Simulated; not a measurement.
Computed bands of a relaxed TaAl3 slab cut along (1 0 1).

Miller indices refer to the conventional cell of I4/mmm (No. 139), a = 3.859 Å, b = 3.859 Å, c = 8.565 Å, α = 90.00°, β = 90.00°, γ = 90.00°.

The slab has 12 planes, was cut to end in Al at the top (+c) and Al at the bottom, and its atoms stand where a relaxation without spin-orbit coupling left them. Listed are levels within 1.2 eV of the Fermi level, the 22 nearest at most. Weights are Löwdin projections on the datasets' atomic orbitals, as shares of the full norm: they are low for levels that spill into the vacuum or into shells that a dataset lacks. Two planes next to each face count as outer, 4 of 12 in all, so a level spread evenly over the slab has a weight near 0.33.

```
CELL_PARAMETERS angstrom
3.85917 0.00000 0.00000
-1.92959 4.69711 0.00000
0.00000 0.00000 24.67588
ATOMIC_POSITIONS crystal
Al 0.28689 0.57343 0.30617
Ta 0.58643 0.17284 0.34188
Al 0.87803 0.75605 0.37214
Al 0.17108 0.34214 0.41013
Al 0.45683 0.91369 0.44596
Ta 0.74748 0.49498 0.48330
Al 0.03997 0.08000 0.51762
Al 0.33720 0.67446 0.55373
Al 0.62541 0.25092 0.58868
Ta 0.91631 0.83278 0.62642
Al 0.21602 0.43210 0.66091
Al 0.52917 0.05820 0.69307
```

The calculation used DFT PBE, scalar-relativistic, plane waves, PAW.

Settings: cutoff 420 eV, Γ-centred mesh 10×8×1 on the computed 12-atom cell, Gaussian smearing of 0.10 eV; no spin polarisation. The cell repeats along c with a dipole correction in the vacuum.

Command
```bash
dft run input.yaml --threads 2 --pin off --max-ram 5632MiB --backend cpu --events-out ev --progress --plain --runs-dir out
```

110 s on 2 threads of Intel(R) Xeon(R) Platinum 8375C CPU @ 2.90GHz (Ice Lake) (shared host), peak memory 1.6 GiB

Levels at k1 (0.500, 0.000), in eV from the Fermi level, with weights (averaged over levels within 1.5 meV, which needn't be degenerate by symmetry):
```csv
level,outer two planes of both faces
-1.163,0.53
-0.630,0.38
-0.205,0.79
-0.072,0.52
0.587,0.79
0.826,0.46
```

Levels at Γ (0.000, 0.000), in eV from the Fermi level, with weights (averaged over levels within 1.5 meV, which needn't be degenerate by symmetry):
```json
{"level": "-1.017", "outer two planes of both faces": "0.54"}
{"level": "-0.611", "outer two planes of both faces": "0.24"}
{"level": "-0.391", "outer two planes of both faces": "0.28"}
{"level": "0.025", "outer two planes of both faces": "0.77"}
{"level": "0.278", "outer two planes of both faces": "0.50"}
{"level": "0.433", "outer two planes of both faces": "0.41"}
{"level": "0.909", "outer two planes of both faces": "0.50"}
{"level": "1.095", "outer two planes of both faces": "0.45"}
```

Levels at k2 (0.000, 0.500), in eV from the Fermi level, with weights (averaged over levels within 1.5 meV, which needn't be degenerate by symmetry):
```csv
level,outer two planes of both faces
-1.155,0.18
-0.970,0.57
-0.770,0.49
-0.581,0.35
-0.219,0.37
-0.068,0.19
0.005,0.05
0.187,0.88
0.253,0.63
0.602,0.43
0.836,0.51
```

Bands cross the Fermi level. 5 of the listed levels have a weight of 0.6 or more on the outer planes; the nearest to the Fermi level is at 0.03 eV at Γ. The work function of the top face is 3.78 eV. In a slab this thin the states of the two faces can couple and split. Spin-orbit coupling is left out, which matters for the bands of heavy elements.
